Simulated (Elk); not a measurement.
**Where the states of Dy lie**

```cif
data_structure
_symmetry_space_group_name_H-M 'P6_3/mmc'
_symmetry_Int_Tables_number 194
_cell_length_a 3.6406
_cell_length_b 3.6406
_cell_length_c 5.5764
_cell_angle_alpha 90.000
_cell_angle_beta 90.000
_cell_angle_gamma 120.000
_cell_volume 64.01
loop_
_atom_site_label
_atom_site_type_symbol
_atom_site_symmetry_multiplicity
_atom_site_Wyckoff_symbol
_atom_site_fract_x
_atom_site_fract_y
_atom_site_fract_z
_atom_site_occupancy
Dy1 Dy 2 c 0.33333 0.66667 0.25000 1
```

The runs use the primitive cell with vectors (3.641, 0.000, 0.000), (-1.820, 3.153, 0.000), (0.000, 0.000, 5.576) Å, to which the k mesh refers.

Structure from Materials Project entry mp-88 (possibly hypothetical), not relaxed further.

Semilocal functionals without a Hubbard term describe localised f shells poorly; where the shell is localised, the real material differs.

Runs of this kind can end on a higher state of the open shell or of the magnetic order, so this needn't be the ground state of the method.

Spin–orbit coupling is left out, though it moves levels of the heavy atoms by tenths of an eV or more.

Method: DFT, PBE, all-electron APW+lo, Dirac cores, scalar-relativistic bands (Elk 11.2.3 with local patches).

Numerical set-up: a Γ-centred 9×9×5 k mesh, Fermi–Dirac smearing of 0.0272 eV, R·Kmax = 8 on the mean sphere radius, lmax = 10, spin-polarised from start moments Dy1 up, Dy2 up, ending with a cell moment of 9.76 μB; no run of a second program bears this one out, and levels, gaps and moments can depend on Elk's basis and start.

States per eV and cell, averaged over 0.4 eV, from -5.1 to 3.9 eV, with energies (bin centres) from the Fermi level; empty bins are left out. The partial columns, the largest 3 alone, are parts inside the muffin-tin spheres by angular momentum, or the part between the spheres (interstitial), summed over atoms of an element and both spins.

```json
{"E (eV)": "-5.0", "spin-up": "0.02", "spin-down": "0.00", "Dy f": "0.00", "interstitial": "0.01", "Dy d": "0.00"}
{"E (eV)": "-4.7", "spin-up": "0.07", "spin-down": "0.00", "Dy f": "0.00", "interstitial": "0.05", "Dy d": "0.00"}
{"E (eV)": "-4.3", "spin-up": "0.13", "spin-down": "0.04", "Dy f": "0.01", "interstitial": "0.12", "Dy d": "0.00"}
{"E (eV)": "-3.9", "spin-up": "2.92", "spin-down": "0.09", "Dy f": "2.71", "interstitial": "0.22", "Dy d": "0.00"}
{"E (eV)": "-3.5", "spin-up": "15.87", "spin-down": "0.14", "Dy f": "15.50", "interstitial": "0.39", "Dy d": "0.02"}
{"E (eV)": "-3.1", "spin-up": "7.82", "spin-down": "0.19", "Dy f": "7.48", "interstitial": "0.37", "Dy d": "0.02"}
{"E (eV)": "-2.7", "spin-up": "5.46", "spin-down": "0.23", "Dy f": "5.05", "interstitial": "0.44", "Dy d": "0.04"}
{"E (eV)": "-2.3", "spin-up": "5.60", "spin-down": "0.29", "Dy f": "4.99", "interstitial": "0.60", "Dy d": "0.10"}
{"E (eV)": "-2.0", "spin-up": "0.89", "spin-down": "0.43", "Dy f": "0.12", "interstitial": "0.75", "Dy d": "0.20"}
{"E (eV)": "-1.6", "spin-up": "0.86", "spin-down": "0.73", "Dy f": "0.04", "interstitial": "0.94", "Dy d": "0.33"}
{"E (eV)": "-1.2", "spin-up": "1.02", "spin-down": "1.07", "Dy f": "0.17", "interstitial": "1.13", "Dy d": "0.52"}
{"E (eV)": "-0.8", "spin-up": "1.01", "spin-down": "4.35", "Dy f": "3.20", "interstitial": "1.26", "Dy d": "0.70"}
{"E (eV)": "-0.4", "spin-up": "1.15", "spin-down": "6.43", "Dy f": "5.24", "interstitial": "1.34", "Dy d": "0.82"}
{"E (eV)": "0.0", "spin-up": "1.76", "spin-down": "9.12", "Dy f": "8.26", "interstitial": "1.46", "Dy d": "0.96"}
{"E (eV)": "0.4", "spin-up": "1.33", "spin-down": "8.99", "Dy f": "7.83", "interstitial": "1.34", "Dy d": "0.96"}
{"E (eV)": "0.7", "spin-up": "0.79", "spin-down": "8.69", "Dy f": "7.05", "interstitial": "1.29", "Dy d": "0.95"}
{"E (eV)": "1.1", "spin-up": "1.43", "spin-down": "4.91", "Dy f": "3.63", "interstitial": "1.35", "Dy d": "1.17"}
{"E (eV)": "1.5", "spin-up": "2.09", "spin-down": "1.04", "Dy f": "0.35", "interstitial": "1.27", "Dy d": "1.33"}
{"E (eV)": "1.9", "spin-up": "1.74", "spin-down": "1.51", "Dy f": "0.12", "interstitial": "1.36", "Dy d": "1.60"}
{"E (eV)": "2.3", "spin-up": "1.74", "spin-down": "2.10", "Dy f": "0.13", "interstitial": "1.54", "Dy d": "1.96"}
{"E (eV)": "2.7", "spin-up": "1.07", "spin-down": "1.77", "Dy f": "0.09", "interstitial": "1.09", "Dy d": "1.53"}
{"E (eV)": "3.1", "spin-up": "0.51", "spin-down": "1.68", "Dy f": "0.07", "interstitial": "0.79", "Dy d": "1.25"}
{"E (eV)": "3.4", "spin-up": "0.73", "spin-down": "0.96", "Dy f": "0.05", "interstitial": "0.56", "Dy d": "1.03"}
{"E (eV)": "3.8", "spin-up": "0.76", "spin-down": "0.45", "Dy f": "0.03", "interstitial": "0.36", "Dy d": "0.79"}
```

(1) Which of the resolved shells contributes most within 0.3 eV of the Fermi level?

(2) Where is the centre of the filled Dy f states between -15 eV and the top of the filled states?

Results:

(1) Dy f, with 76 % of all states there; Dy d follows with 9 %.

(2) -2.43 eV from the Fermi level.

Run time: the Elk run behind this (2 atoms in its input) took 4.7 min (wall time) on one thread of Arm Neoverse V1. Launch command: `OMP_NUM_THREADS=1 elk`. The host was shared with other jobs.
